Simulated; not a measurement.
A (001) slab of Ca2ZnN2 (I4/mmm (No. 139)), 6 planes, outer planes CaN (top) and CaN (bottom), with 10 atoms (Ca4Zn2N4) in a surface cell of A = 12.922 Å², as cut from the bulk:

```
CELL_PARAMETERS angstrom
3.59466 0.00000 0.00000
0.00000 3.59466 0.00000
0.00000 0.00000 25.40756
ATOMIC_POSITIONS crystal
Ca 0.00000 0.00000 0.29519
N 0.50000 0.50000 0.30377
Zn 0.50000 0.50000 0.37615
N 0.50000 0.50000 0.44852
Ca 0.00000 0.00000 0.45710
Ca 0.50000 0.50000 0.54290
N 0.00000 0.00000 0.55148
Zn 0.00000 0.00000 0.62385
N 0.00000 0.00000 0.69623
Ca 0.50000 0.50000 0.70481
```

All numbers below come from DFT PBE, scalar-relativistic, plane waves, PAW. Plane waves to 420 eV, a k mesh through Γ of 7×7×1 on the computed 10-atom cell and Gaussian smearing (0.05 eV); no spin polarisation. The cell repeats along c with a dipole correction in the vacuum.

Against the same 10 atoms in the bulk, the slab as cut lies 1.321 eV higher and the relaxed slab 1.319 eV higher.

**Question.** Work out the surface energy before and after relaxation.

**Answer.** The slab has two faces, so γ = (E_slab − N·E_bulk)/(2A), the mean of both. As cut: 1.321/(2 × 12.922) = 0.0511 eV/Å², and 1 eV/Å² = 16.02 J/m², so γ = 0.82 J/m². Relaxed: 1.319/(2 × 12.922) = 0.0510 eV/Å² = 0.82 J/m². Relaxation recovers 0.2 % of the cost of cutting.

**Question.** What is the ideal work of this cut, per area?

**Answer.** Griffith's ideal work is 2γ: 1.64 J/m², whether the new faces relax or not. Other cuts parallel to this plane can cost less. One thickness was run, 6 planes, so γ can still shift with it.

Wall time of the runs, where recorded: PBE single point (2 runs, 5 to 10 atoms), 17 to 19 s each on one thread (processor not recorded); PBE cell relaxation (5 atoms), 55 s on 2 threads of Arm Neoverse V1; PBE relaxation (10 atoms), 75 s on one thread (processor not recorded). This isn't a like-for-like benchmark. Some hosts were shared, so the times are rough. The program was a development build.
